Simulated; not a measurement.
## HgWO$_{4}$: vacancy hop by nudged elastic band

Launch command:

```bash
dft run input.yaml --threads 4 --pin off --max-ram 8192MiB --backend cpu --events-out ev --progress --plain --runs-dir out
```

Input:

```yaml
crystal:
  lattice:
    - [2.6e-07, 6.047657, 1.1e-07]
    - [5.71351487, -3.02382875, -6.0e-08]
    - [4.073098, 0.0, -9.522036]
  atoms:
    - { symbol: Hg, position: [0.4956584, 0.49698098, 0.00056266] }
    - { symbol: Hg, position: [-0.00533374, 0.49466766, 0.24803581] }
    - { symbol: W, position: [0.19449769, 0.00132955, 0.37581079] }
    - { symbol: W, position: [0.81552034, 0.00304599, 0.12320916] }
    - { symbol: O, position: [0.18540452, 0.18852873, 0.48383615] }
    - { symbol: O, position: [0.99644166, 0.81301833, 0.26502635] }
    - { symbol: O, position: [0.81171532, 0.80704231, 0.01416342] }
    - { symbol: O, position: [0.00820253, 0.19007258, 0.24008539] }
    - { symbol: O, position: [0.48351707, 0.2239583, 0.264129] }
    - { symbol: O, position: [0.26129063, 0.77058175, 0.48657948] }
    - { symbol: O, position: [0.51556581, 0.76691628, 0.23774622] }
    - { symbol: O, position: [0.75073027, 0.23122213, 0.0119254] }
    - { symbol: Hg, position: [0.49990879, 0.49423159, 0.5011398] }
    - { symbol: Hg, position: [0.0006263, 0.4974834, 0.75469114] }
    - { symbol: W, position: [0.18399909, -0.00786087, 0.8768611] }
    - { symbol: W, position: [0.82287949, 0.00658976, 0.62338727] }
    - { symbol: O, position: [0.18686286, 0.19226161, 0.98591975] }
    - { symbol: O, position: [0.99526012, 0.81237004, 0.76191684] }
    - { symbol: O, position: [0.80537575, 0.81351956, 0.51012063] }
    - { symbol: O, position: [0.00117972, 0.19605052, 0.73768042] }
    - { symbol: O, position: [0.25211128, 0.76887191, 0.98535224] }
    - { symbol: O, position: [0.51869964, 0.76635222, 0.73541153] }
    - { symbol: O, position: [0.74884842, 0.22584271, 0.51552103] }
kpoints:
  mp_grid: { grid: [3, 3, 2] }
magnetization:
  spin_polarized: false
scf:
  occupations: { method: gaussian, width: 0.1 }
hamiltonian:
  pseudopotentials: { kind: paw }
  xc: pbe
basis:
  ecutwfc: 420
neb:
  images: 3
  relax_end_points: true
  climbing: true
  f_tol: 0.1
  max_iterations: 40
  order_check: false
  final_atoms:
    - { symbol: Hg, position: [0.4956584, 0.49698098, 0.00056266] }
    - { symbol: Hg, position: [-0.00533374, 0.49466766, 0.24803581] }
    - { symbol: W, position: [0.19449769, 0.00132955, 0.37581079] }
    - { symbol: W, position: [0.81552034, 0.00304599, 0.12320916] }
    - { symbol: O, position: [0.18540452, 0.18852873, 0.48383615] }
    - { symbol: O, position: [0.99644166, 0.81301833, 0.26502635] }
    - { symbol: O, position: [0.81171532, 0.80704231, 0.01416342] }
    - { symbol: O, position: [0.00820253, 0.19007258, 0.24008539] }
    - { symbol: O, position: [0.48351707, 0.2239583, 0.264129] }
    - { symbol: O, position: [0.26129063, 0.77058175, 0.48657948] }
    - { symbol: O, position: [0.51556581, 0.76691628, 0.23774622] }
    - { symbol: O, position: [0.75073027, 0.23122213, 0.0119254] }
    - { symbol: Hg, position: [0.49990879, 0.49423159, 0.5011398] }
    - { symbol: Hg, position: [0.0006263, 0.4974834, 0.75469114] }
    - { symbol: W, position: [0.18399909, -0.00786087, 0.8768611] }
    - { symbol: W, position: [0.82287949, 0.00658976, 0.62338727] }
    - { symbol: O, position: [0.18686286, 0.19226161, 0.98591975] }
    - { symbol: O, position: [0.99526012, 0.81237004, 0.76191684] }
    - { symbol: O, position: [0.80537575, 0.81351956, 0.51012063] }
    - { symbol: O, position: [0.00117972, 0.19605052, 0.73768042] }
    - { symbol: O, position: [0.25211128, 0.76887191, 0.98535224] }
    - { symbol: O, position: [0.48202254, 1.22541405, 0.76460463] }
    - { symbol: O, position: [0.74884842, 0.22584271, 0.51552103] }
```

Origin of the cell: a database entry, scaled a little.

The cell is 1×1×2 cells of HgWO4 with one O taken out; atom 22 (O) hops into the empty site, 3.19 Å away before the end points are relaxed. All atoms were shaken by about 0.02 Å first.

Output (shortened):

```
SCF iter   1: F=—  HF=-105299.184200 eV  Δρ=1.18e-2  dr2=9.15e-1  defer=19
SCF iter   2: F=—  HF=-105299.135221 eV  Δρ=1.14e-2  dr2=5.15e-1  defer=174
SCF iter   3: F=—  HF=-105299.086747 eV  Δρ=7.14e-3  dr2=2.68e-1  defer=174
[… 9 lines left out …]
SCF iter  13: F=—  HF=-105299.045526 eV  Δρ=1.48e-5  dr2=8.28e-7  defer=75
SCF iter  14: F=—  HF=-105299.045526 eV  Δρ=7.38e-6  dr2=1.91e-7  defer=75
SCF iter  15: F=-105299.045526 eV  HF=-105299.045526 eV  Δρ=4.75e-6  dr2=9.28e-8
NEB iter   1: max|band force component| = 2.889e0 eV/Å  barrier→ = 5.5800 eV  barrier← = 5.5801 eV  Δτ_max = 0.2000 Å  (69 SCF iters)
NEB iter   2: max|band force component| = 1.525e0 eV/Å  barrier→ = 3.2099 eV  barrier← = 3.2100 eV  Δτ_max = 0.2000 Å  (34 SCF iters)
NEB iter   3: max|band force component| = 1.511e0 eV/Å  barrier→ = 2.6321 eV  barrier← = 2.6322 eV  Δτ_max = 0.1709 Å  (34 SCF iters)
NEB iter   4: max|band force component| = 4.632e-1 eV/Å  barrier→ = 2.1526 eV  barrier← = 2.1527 eV  CI = image 2  Δτ_max = 0.1991 Å  (34 SCF iters)
NEB iter   5: max|band force component| = 4.078e-1 eV/Å  barrier→ = 1.8936 eV  barrier← = 1.8937 eV  CI = image 2  Δτ_max = 0.1978 Å  (31 SCF iters)
NEB iter   6: max|band force component| = 3.850e-1 eV/Å  barrier→ = 1.7008 eV  barrier← = 1.7009 eV  CI = image 2  Δτ_max = 0.2000 Å  (30 SCF iters)
NEB iter   7: max|band force component| = 5.035e-1 eV/Å  barrier→ = 1.5713 eV  barrier← = 1.5714 eV  CI = image 2  Δτ_max = 0.1000 Å  (33 SCF iters)
NEB iter   8: max|band force component| = 3.851e-1 eV/Å  barrier→ = 1.4854 eV  barrier← = 1.4855 eV  CI = image 2  Δτ_max = 0.1000 Å  (32 SCF iters)
NEB iter   9: max|band force component| = 5.637e-1 eV/Å  barrier→ = 1.4825 eV  barrier← = 1.4826 eV  CI = image 2  Δτ_max = 0.0499 Å  (30 SCF iters)
NEB iter  10: max|band force component| = 5.366e-1 eV/Å  barrier→ = 1.4654 eV  barrier← = 1.4655 eV  CI = image 2  Δτ_max = 0.0998 Å  (27 SCF iters)
NEB iter  11: max|band force component| = 2.748e-1 eV/Å  barrier→ = 1.4281 eV  barrier← = 1.4282 eV  CI = image 2  Δτ_max = 0.0590 Å  (29 SCF iters)
NEB iter  12: max|band force component| = 1.590e-1 eV/Å  barrier→ = 1.4210 eV  barrier← = 1.4211 eV  CI = image 2  Δτ_max = 0.0368 Å  (28 SCF iters)
NEB iter  13: max|band force component| = 1.439e-1 eV/Å  barrier→ = 1.4152 eV  barrier← = 1.4153 eV  CI = image 2  Δτ_max = 0.0564 Å  (23 SCF iters)
NEB iter  14: max|band force component| = 8.902e-2 eV/Å  barrier→ = 1.4125 eV  barrier← = 1.4126 eV  CI = image 2  Δτ_max = 0.0000 Å  (27 SCF iters)
--- NEB band (5 images, 14 band iterations, 461 SCF iterations, 327 more in tests of the images' electronic states and relaxations of end points) ---
  forward barrier  = 1.412520 eV
  backward barrier = 1.412621 eV
  lagrangian_above_aufbau_ev (what the smearing adds, to first order; not taken off the barriers): saddle image -0.000000 eV, end points -0.000000 and -0.000000 eV
  climbing image's point = of an order that was not read
  energies are F+E_penalty+E_count in eV, relative to image 0
  image     s (Å)  Δ vs image 0  max|band force component| (eV/Å)
      0    0.0000      0.000000                                 —
      1    1.6308      1.101385                          4.158e-2
  *   2    3.2615      1.412520                          8.902e-2
      3    4.8934      1.098055                          5.658e-2
      4    6.5253     -0.000101                                 —
```

The converged band:

```csv
image,path over all atoms (Å),ΔF (eV),O x,y,z (Å)
0,0.00,0.000,7.30,0.89,-7.01
1,1.63,1.101,7.96,0.47,-7.07
2,3.26,1.413,8.77,0.00,-7.14
3,4.89,1.098,9.57,-0.47,-7.21
4,6.53,0.000,10.23,-0.88,-7.28
```

Highest image (2), forces in eV/Å:

```xyz
23
Lattice="0.000 6.048 0.000 5.714 -3.024 0.000 4.073 0.000 -9.522" Properties=species:S:1:pos:R:3:forces:R:3 pbc="T T T" image=2
Hg    3.106    1.301    0.655   -0.013    0.033   -0.014
Hg    3.871   -1.506   -2.379   -0.002    0.002   -0.005
W     1.676    1.051   -3.498   -0.003    0.014   -0.016
W     0.352    5.007   -1.267    0.049   -0.027   -0.018
O     2.876    0.212   -4.698   -0.023    0.017    0.031
O     5.803    3.716   -2.355   -0.005   -0.002   -0.020
O     4.871    2.822   -0.072   -0.016    0.005    0.026
O     1.941   -0.679   -2.414   -0.005   -0.011    0.039
O     2.565    2.261   -2.620    0.005    0.000    0.009
O     6.363   -1.169   -4.669   -0.002   -0.003   -0.004
O     5.177    0.775   -2.148   -0.007    0.004   -0.007
O     1.382    4.202   -0.101   -0.008    0.005   -0.007
Hg    4.637    1.726   -5.420    0.012    0.007    0.037
Hg    5.906   -1.510   -7.148   -0.010    0.008    0.006
W     3.321    1.420   -8.230    0.013   -0.061   -0.058
W     2.778    4.646   -6.047    0.012   -0.072   -0.052
O     5.009    1.660   -8.714    0.042   -0.013    0.000
O     7.637    3.414   -7.277   -0.003   -0.009   -0.022
O     6.804    1.376   -5.559    0.005    0.012   -0.013
O     4.179   -0.381   -7.006   -0.014    0.006   -0.001
O     8.082   -0.737   -9.481   -0.005    0.004    0.015
O     8.766    0.002   -7.142   -0.038    0.103    0.051
O     3.737    3.770   -4.808    0.014   -0.019    0.022
```

Barrier of this path: 1.41 eV forwards, 1.41 eV backwards, after 14 band iterations.

Caveats: no moments, though an odd count or open d shells may carry them; no spin-orbit coupling, though heavy elements are present; the k mesh is coarse if the cell is a metal; a small cell with a neutral vacancy and no spin, whose shape can make like sites unlike; the cell is held at a rescaled volume, and strain moves barriers; the hop was drawn among near neighbours and need not be the easiest path; few images and a loose tolerance, and neither the top nor the ends were tested for their order; another atom moves far along the path.

The run took 22 min on 4 threads of AMD EPYC 7R13 Processor (Zen 3), on a shared host, peak memory 2.4 GiB, from the program's own first density.
